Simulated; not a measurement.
**WN: one crystal by all-electron and frozen-core methods**

Does the method matter for WN? The same cell, functional and mesh are run with LAPW, all electrons, PAW with frozen cores and datasets made for this crystal.

Computed with an electronic-structure code (DFT PBE, scalar-relativistic, unless a step's input says otherwise).

## (1) Starting point

Symmetry: Fm-3m, No. 225, cubic system. The conventional cell has a = 4.130 Å, b = 4.130 Å, c = 4.130 Å, α = 90.00°, β = 90.00°, γ = 90.00°. W (site symmetry m-3m) has 6 N at 2.06 Å as nearest neighbours. N (site symmetry m-3m) has 6 W at 2.06 Å as nearest neighbours.

Coordinates:

```cif
data_structure
_symmetry_space_group_name_H-M 'Fm-3m'
_symmetry_Int_Tables_number 225
_cell_length_a 4.1300
_cell_length_b 4.1300
_cell_length_c 4.1300
_cell_angle_alpha 90.000
_cell_angle_beta 90.000
_cell_angle_gamma 90.000
_cell_volume 70.44
loop_
_atom_site_label
_atom_site_type_symbol
_atom_site_symmetry_multiplicity
_atom_site_Wyckoff_symbol
_atom_site_fract_x
_atom_site_fract_y
_atom_site_fract_z
_atom_site_occupancy
W1 W 4 a 0.00000 0.00000 0.00000 1
N1 N 4 b 0.50000 0.00000 0.00000 1
```

The file gives the conventional cell by its symmetry; the runs use the cell typed in the input.

The geometry is a database entry used as it stands. It may stem from high pressure or temperature, or be incomplete, so it serves as a test cell.

Atoms are numbered in the order of the input: W1, N2.

## (2) LAPW, all electrons

File input.yaml:

```yaml
crystal:
  lattice:
    - [0.0, 2.065, 2.065]
    - [2.065, 0.0, 2.065]
    - [2.065, 2.065, 0.0]
  atoms:
    - { symbol: W, position: [0.0, 0.0, 0.0] }
    - { symbol: "N", position: [0.5, 0.5, 0.5] }
kpoints:
  mp_grid: { grid: [14, 14, 14] }
  band_path:
    path:
      - [0.0, 0.0, 0.0]
      - [0.5, 0.0, 0.5]
      - [0.625, 0.25, 0.625]
      - [0.375, 0.375, 0.75]
      - [0.0, 0.0, 0.0]
      - [0.5, 0.5, 0.5]
      - [0.5, 0.25, 0.75]
      - [0.5, 0.0, 0.5]
    npoints: 8
scf:
  occupations: { method: fermi_dirac, width: 0.08 }
hamiltonian:
  xc: pbe
  pseudopotentials: { kind: all_electron, lapw: { basis_error: 0.00025 } }
output:
  forces: true
  stress: true
  eigenvalues: true
  fatbands: true
  populations: true
  dos: { projected: true, de: 0.2, e_range: [-14, 8] }
```

Standard output:

```text
W: projections on atomic orbitals take those of the free atom 1s2 2s2 2p6 3s2 3p6 3d10 4s2 4p6 4d10 4f14 5s2 5p6 5d4 6s2, of charge +0.00 (hamiltonian.pseudopotentials.projection_atoms)
N: projections on atomic orbitals take those of the free atom 1s2 2s2 2p3, of charge +0.00 (hamiltonian.pseudopotentials.projection_atoms)
LAPW: plane waves up to 11.188 Å⁻¹, error target 2.5e-4 eV per atom; small_component_spin mean_spin; N in spheres of 0.873 Å, 7 of its electrons in bands, Dirac shells []; W in spheres of 1.192 Å, 46 of its electrons in bands, Dirac shells []
Engine: dft
Pseudopotentials: kind: all_electron
Pseudopotential: W, LAPW, valence charge 46, Koelling and Harmon's equation, gaussian nucleus
Pseudopotential: N, LAPW, valence charge 7, Koelling and Harmon's equation, gaussian nucleus
Functional definition: PBE
  parameter kappa = 0.804
  parameter beta = 0.06672455060314922
  exchange = pbe_x(kappa = kappa, mu = beta*pi^2/3)
  correlation = pbe_c(beta = beta)
Crystal: 2 atoms, lattice volume = 17.611 Å³
Basis set: ecut = 476.8928642627369 eV, 411 PW (Γ), exchange–correlation at level 2
Bands: 32, of which v1, the nominal top of the filled ones, is band 27 counted from 1 (26 counted from 0)
Symmetry: 48 space group operations
Space group: Fm-3m (ITA 225), of the structure as read, at distance tolerance 2.6e-5 Å
k-points: 104 of 2744
Non-local potential: W, projectors of the file, none
Non-local potential: N, projectors of the file, none
Initial density: superposition of atomic densities (chi_scale 0.1, normalization cell, long waves kept (reshape's long-wave potential 0.00 eV rms))
Initial wavefunctions: plane waves of lowest kinetic energy (no species holds an atomic orbital)
Functional: x = pbe(κ = 0.804, μ = 0.2195149727645171), c = pbe(β = 0.06672455060314922)
iter 1 solved again at ethr=7.25e-3 eV; its pass at ethr=1.00e-1 eV (dr2=3.84e0 eV) is discarded
SCF iter   1: F=—  HF=-440692.720662 eV  |F-HF|=—  |Δ(HF+E_count)|=         —  Δρ=1.44e-1  dr2=3.84e0  ethr=7.25e-3  ⟨swp⟩=2.0  Hψ=21092  notcnv=0
preconditioner: auto → Kerker (q_TF=auto, 3.278 Å⁻¹)  [metal: Δε(μ)=0.030 eV  Ē_g=29.209 eV  σ=0.080 eV  W_gap=0.09  n_scr=14 (ndim 8)  ℏωp=49.3 eV  f_vac=0.000  D(μ)=0.87/eV (n_scr^D=8)]
iter 2 solved again at ethr=2.94e-4 eV; its pass at ethr=7.25e-3 eV (dr2=1.56e-1 eV) is discarded
SCF iter   2: F=—  HF=-440691.086602 eV  |F-HF|=—  |Δ(HF+E_count)|=    1.63e0  Δρ=2.84e-2  dr2=1.55e-1  ethr=2.94e-4  ⟨swp⟩=2.0  Hψ=16690  notcnv=0
SCF iter   3: F=—  HF=-440691.083662 eV  |F-HF|=—  |Δ(HF+E_count)|=         —  Δρ=3.13e-2  dr2=2.11e-1  ethr=2.93e-4  ⟨swp⟩=2.0  Hψ=10121  notcnv=0
the basis was enlarged: its passes take 1.1 MiB over the memory plan, 1 of 1 planned eigensolver slots
SCF iter   4: F=—  HF=-440691.101139 eV  |F-HF|=—  |Δ(HF+E_count)|=   1.75e-2  Δρ=1.25e-2  dr2=3.34e-2  ethr=2.93e-4  ⟨swp⟩=2.0  Hψ=9548  notcnv=0
SCF iter   5: F=—  HF=-440691.057915 eV  |F-HF|=—  |Δ(HF+E_count)|=   4.32e-2  Δρ=3.41e-3  dr2=6.39e-4  ethr=6.29e-5  ⟨swp⟩=2.0  Hψ=10052  notcnv=0
SCF iter   6: F=—  HF=-440691.056822 eV  |F-HF|=—  |Δ(HF+E_count)|=   1.09e-3  Δρ=1.09e-3  dr2=2.39e-4  ethr=1.21e-6  ⟨swp⟩=2.1  Hψ=10006  notcnv=0
SCF iter   7: F=—  HF=-440691.056789 eV  |F-HF|=—  |Δ(HF+E_count)|=   3.33e-5  Δρ=3.41e-4  dr2=1.95e-5  ethr=4.52e-7  ⟨swp⟩=2.0  Hψ=9998  notcnv=0
SCF iter   8: F=—  HF=-440691.056789 eV  |F-HF|=—  |Δ(HF+E_count)|=   7.32e-7  Δρ=1.32e-4  dr2=3.22e-6  ethr=3.68e-8  ⟨swp⟩=2.0  Hψ=9998  notcnv=0
SCF iter   9: F=—  HF=-440691.056788 eV  |F-HF|=—  |Δ(HF+E_count)|=   1.10e-6  Δρ=3.71e-5  dr2=2.48e-7  ethr=6.07e-9  ⟨swp⟩=2.0  Hψ=9998  notcnv=0
SCF iter  10: F=-440691.056788 eV  HF=-440691.056788 eV  |F-HF|=5.30e-9  |Δ(HF+E_count)|=   7.63e-8  Δρ=8.06e-6  dr2=9.66e-9  ethr=4.68e-10  ⟨swp⟩=2.0  Hψ=9998  notcnv=0
SCF 1 converged in 10 iterations: F = -440691.056788 eV  dr2 = 9.66e-9
NSCF: frozen V_eff on 57 k-points
SCF converged after 10 iterations
Free energy (F): -440691.056788 eV
Harris-Foulkes:  -440691.056788 eV  (|F-HF|=5.30e-9)
Internal energy: -440691.033702 eV  (E = F + TS)
E sigma→0 (E₀):  -440691.045245 eV
Entropy (-TS):   -0.023086 eV (-11.543 meV/atom)
Fermi energy:    33.035151 eV
--- Per-component energies (eV) ---
  E_band       = -5906.352755
  E_kinetic    = 493393.297558
  E_xc         = -9026.916365
  E_electrostatic = -925057.414895  (all electrons and nuclei)
  E_smearing   = -0.023086  (= −TS)
  E_closure    = 0.000000  (closes the sum)
  E_atoms      = -440672.531138  (free atoms, spherical and without spin; not in F)
  Σ components = -440691.056788   (vs F -440691.056788, Δ=0.00e0)
  Basis errors (estimates in eV, not in F): energy 8.6e-5 per atom: plane waves 7.4e-5 (4.2e-5 summed), levels above the bands 3.5e-68, relativity 1.1e-8, radial functions 1.1e-5, core shells 1.4e-11; eigenvalues (radial functions only) 1.7e-6; not estimated: angular momenta, meshes, grids; target (lapw.basis_error) 2.5e-4; muffin-tin radii N 0.873 Å, W 1.192 Å
--- Forces (eV/Å), atoms counted from 1 ---
  atom   1  W      0.00000000    -0.00000000     0.00000000
  atom   2  N      0.00000000     0.00000000     0.00000000
  max |Σ_I F_I| component: 8.13e-30 eV/Å
--- Stress (GPa, compression-positive) ---
       79.482697       0.000000       0.000000
        0.000000      79.482697       0.000000
        0.000000       0.000000      79.482697
  P = ⅓ Tr σ = 79.4827 GPa (794.827 kbar)
--- Band table (eV; the first three rows and the last of 104) ---
  k-point 0: bands = ["-532.4651", "-386.4865", "-386.4865", "-386.4865", "-345.8770", "-201.5754", "-201.5754", "-201.5270", "-201.5270", "-201.5270", "-42.7139", "-6.6840", "-6.6840", "-6.6840", "3.2100", "3.2100", "3.2100", "3.2763", "3.2862", "3.2862", "3.2862", "12.1402", "28.3337", "28.3337", "28.3337", "29.1843", "29.1843", "29.1843", "31.5960", "31.5960", "35.7528", "42.0967"]
  k-point 1: bands = ["-532.4651", "-386.4865", "-386.4865", "-386.4865", "-345.8770", "-201.5754", "-201.5754", "-201.5270", "-201.5270", "-201.5270", "-42.7095", "-6.7482", "-6.6896", "-6.6896", "3.2094", "3.2115", "3.2115", "3.2775", "3.2845", "3.2845", "3.2863", "12.3002", "27.4255", "27.6413", "27.6413", "29.4614", "29.4614", "29.7425", "32.3352", "32.3352", "36.1110", "42.5286"]
  k-point 2: bands = ["-532.4651", "-386.4865", "-386.4865", "-386.4865", "-345.8770", "-201.5754", "-201.5754", "-201.5270", "-201.5270", "-201.5270", "-42.6970", "-6.9246", "-6.7054", "-6.7054", "3.2076", "3.2155", "3.2155", "3.2796", "3.2796", "3.2809", "3.2866", "12.7573", "25.9999", "26.5180", "26.5180", "29.9840", "29.9840", "30.3229", "33.8846", "33.8846", "37.0089", "43.7028"]
  k-point 103: bands = ["-532.4651", "-386.4865", "-386.4865", "-386.4865", "-345.8770", "-201.5754", "-201.5754", "-201.5270", "-201.5270", "-201.5270", "-42.5938", "-7.4649", "-7.3277", "-7.1134", "3.2308", "3.2338", "3.2340", "3.2527", "3.2554", "3.2573", "3.3097", "14.4234", "23.9591", "24.7441", "24.8192", "30.9733", "32.7011", "35.7193", "36.7782", "37.5045", "44.1274", "45.2036"]
--- Löwdin populations: 2 sites ---
  site symbol       q [e]
     0      W     73.2362
     1      N      7.6708
  spilling = 0.001148 (of n_electrons = 81.000000)
```

It took 15 s on 1 thread, shared host.

Result: pressure 79.48 GPa; no gap.

At the corners of the path (eV, zero at the Fermi level):

```
point  band 23  band 24  band 25  band 26  band 27  band 28  band 29
    Γ    -4.70    -4.70    -4.70    -3.85    -3.85    -3.85    -1.44
    X    -7.76    -7.63    -5.56    -5.56     0.92     2.67     2.67
    U    -9.43    -8.14    -7.72    -3.57     1.52     1.78     4.65
    K    -9.43    -8.14    -7.72    -3.57     1.52     1.78     4.65
    Γ    -4.70    -4.70    -4.70    -3.85    -3.85    -3.85    -1.44
    L   -12.55    -9.59    -9.59     0.84     0.84     1.42     3.81
    W    -9.23    -8.27    -8.27    -1.20    -1.20     2.68     4.06
    X    -7.76    -7.63    -5.56    -5.56     0.92     2.67     2.67
```

States per cell in windows of 1 eV (zero at the Fermi level; grid of 0.20 eV, so sharp peaks spill over the borders):

```
from  to  total  W 5d  N 2p
 -10  -9   0.88  0.31  0.50
  -9  -8   2.37  0.90  1.36
  -8  -7   1.13  0.47  0.61
  -7  -6   0.44  0.14  0.28
  -6  -5   0.18  0.05  0.12
  -5  -4   0.28  0.15  0.12
  -4  -3   0.44  0.31  0.12
  -3  -2   0.54  0.39  0.12
  -2  -1   0.70  0.53  0.14
  -1   0   0.79  0.62  0.12
   0   1   1.25  1.04  0.16
   1   2   1.63  1.31  0.25
   2   3   1.16  0.94  0.15
   3   4   0.60  0.34  0.11
   4   5   0.83  0.39  0.14
```

## (3) PAW with frozen cores

Changes to input.yaml since step 2:

```diff
@@ -25,3 +25,3 @@
   xc: pbe
-  pseudopotentials: { kind: all_electron, lapw: { basis_error: 0.00025 } }
+  pseudopotentials: { kind: paw }
 output:
@@ -30,4 +30,5 @@
   eigenvalues: true
-  fatbands: true
+  efg: { contact_densities: true }
   populations: true
+  bader: true
   dos: { projected: true, de: 0.2, e_range: [-14, 8] }
```

Standard output, shortened:

```text
W: output.efg is read without spin–orbit coupling, which moves field gradients at and beside such atoms by some per cent and up to a factor of two; PAW files take it under magnetization.noncollinear and magnetization.spin_orbit
[...]
Pseudopotentials: kind: paw
Pseudopotential: W, paw, valence charge 14, recommended cutoff 420 eV (normal)
Pseudopotential: N, paw, valence charge 5, recommended cutoff 420 eV (normal)
[... 1 set-up line as earlier in the session ...]
[...]
Crystal: 2 atoms, lattice volume = 17.611 Å³
Basis set: ecut = 420 eV, 331 PW (Γ), exchange–correlation on 40×40×40 points (8 copies of the dense FFT grid, shifted against one another)
Bands: 14, of which v1, the nominal top of the filled ones, is band 10 counted from 1 (9 counted from 0)
[... 2 set-up lines as earlier in the session ...]
k-points: 104 of 2744
[...]
  P = ⅓ Tr σ = 79.4474 GPa (794.474 kbar)
--- PAW observables at the nuclei: V_zz in 10²¹ V/m², potentials from the cell's mean, atoms counted from 1 ---
  atom   1  W  V_zz =    -0.000000   η = 0.0000   by run symmetry: forbidden
            electrostatic potential = -14824.299424 V   contact ρ = 8821947.053702 e/Å³
  atom   2  N  V_zz =    +0.000000   η = 0.0000   by run symmetry: forbidden
            electrostatic potential = -535.913389 V   contact ρ = 1413.110878 e/Å³
--- Band table (eV; the first three rows and the last of 104) ---
  k-point 0: bands = ["-48.6347", "-12.6038", "-12.6038", "-12.6038", "6.1938", "22.3799", "22.3799", "22.3799", "23.2426", "23.2426", "23.2426", "25.6587", "25.6587", "29.8023"]
[...]
--- Löwdin populations: 2 sites ---
  site symbol       q [e]
     0      W     13.2493
     1      N      5.6564
  spilling = 0.004963 (of n_electrons = 19.000000)
--- Bader charges: 2 sites ---
  site symbol  charge [e]  shift [e]
     0      W      1.7081     0.0008
     1      N     -1.7081     0.0008
  estimated error of the sums over rays = 5.1e-4 e
```

Run time: 11 s. Hardware: 1 thread, shared host.

In short: pressure 79.45 GPa; no gap.

```
atom  Bader charge (e)  basin volume (Å³)
  W1             +1.71               9.87
  N2             -1.71               7.74
```

## (4) Datasets made for this crystal

Changes to input.yaml since step 3:

```diff
@@ -25,3 +25,3 @@
   xc: pbe
-  pseudopotentials: { kind: paw }
+  pseudopotentials: { kind: all_electron, datasets: crystal }
 output:
@@ -31,4 +31 @@
   efg: { contact_densities: true }
-  populations: true
-  bader: true
-  dos: { projected: true, de: 0.2, e_range: [-14, 8] }
```

Standard output, shortened:

```text
[...]
band count auto-derived: 15 (N_el = 19.0; filled up to band 10; 14 by the electrons, moments and atoms)
W: output.efg is read without spin–orbit coupling, which moves field gradients at and beside such atoms by some per cent and up to a factor of two; PAW files take it under magnetization.noncollinear and magnetization.spin_orbit
[...]
[... 1 set-up line as earlier in the session ...]
Pseudopotential: W, paw, valence charge 28, recommended cutoff 400 eV (normal), Koelling and Harmon's equation, gaussian nucleus
Pseudopotential: N, paw, valence charge 5, recommended cutoff 400 eV (normal), Koelling and Harmon's equation, gaussian nucleus
[... 1 set-up line as earlier in the session ...]
[...]
Crystal: 2 atoms, lattice volume = 17.611 Å³
Basis set: ecut = 400 eV, 331 PW (Γ), exchange–correlation on 40×40×40 points (8 copies of the dense FFT grid, shifted against one another)
[...]
  atom   2  N      0.00000000    -0.00000000     0.00000000
[...]
--- Stress (GPa, compression-positive) ---
       79.481052      -0.000000       0.000000
       -0.000000      79.481052       0.000000
        0.000000       0.000000      79.481052
  P = ⅓ Tr σ = 79.4811 GPa (794.811 kbar)
  It holds what live shells' own plane waves past their cutoff add
--- PAW observables at the nuclei: V_zz in 10²¹ V/m², potentials from the cell's mean, atoms counted from 1 ---
  atom   1  W  V_zz =    -0.000000   η = 0.0000   by run symmetry: forbidden
            electrostatic potential = -14823.878446 V   contact ρ = 8817606.037263 e/Å³
  atom   2  N  V_zz =    +0.000000   η = 0.0000   by run symmetry: forbidden
            electrostatic potential = -535.901966 V   contact ρ = 1413.372809 e/Å³
--- Band table (eV; the first three rows and the last of 104) ---
  k-point 0: bands = ["-42.7138", "-6.6840", "-6.6840", "-6.6840", "12.1401", "28.3336", "28.3336", "28.3336", "29.1843", "29.1843", "29.1843", "31.5960", "31.5960", "35.7527"]
[...]
```

Run time: 12 s. Hardware: 1 thread, shared host.

This run gives: pressure 79.48 GPa; no gap.

```
atom  contact density (e/Å³)
  W1                 8817606
  N2                1413.373
```

## (5) The methods compared

```
          method  pressure (GPa)  SCF cycles, all passes
            LAPW           79.48                      10
             PAW           79.45                       6
crystal datasets           79.48                       9
```

## (6) Results

```
           quantity                                              value
           pressure  LAPW 79.48, PAW 79.45, crystal datasets 79.48 GPa
         gap (LAPW)                                               none
Bader charges (PAW)                               W1 +1.71, N2 -1.71 e
```

What this shows: The pressure of 79.5 GPa pushes the cell to expand, with the atoms held in place. With 53 electrons in the bands of a cell, and no spin, a band must be partly filled: it is a metal at this level. W 5d carries the largest share, 83 %, of the projected states within 0.3 eV of the Fermi level. The projection holds only the free atom's occupied shells (W 6s, W 5d, N 2s, N 2p in this range). In pressure, PAW differs from LAPW by -0.04 GPa. Spin-orbit coupling is left out, though the cell holds W; in elements this heavy it can shift bands and gaps by tenths of an eV. WN has an odd count of electrons, so a run without spin can force a false metal and spoil its energy.
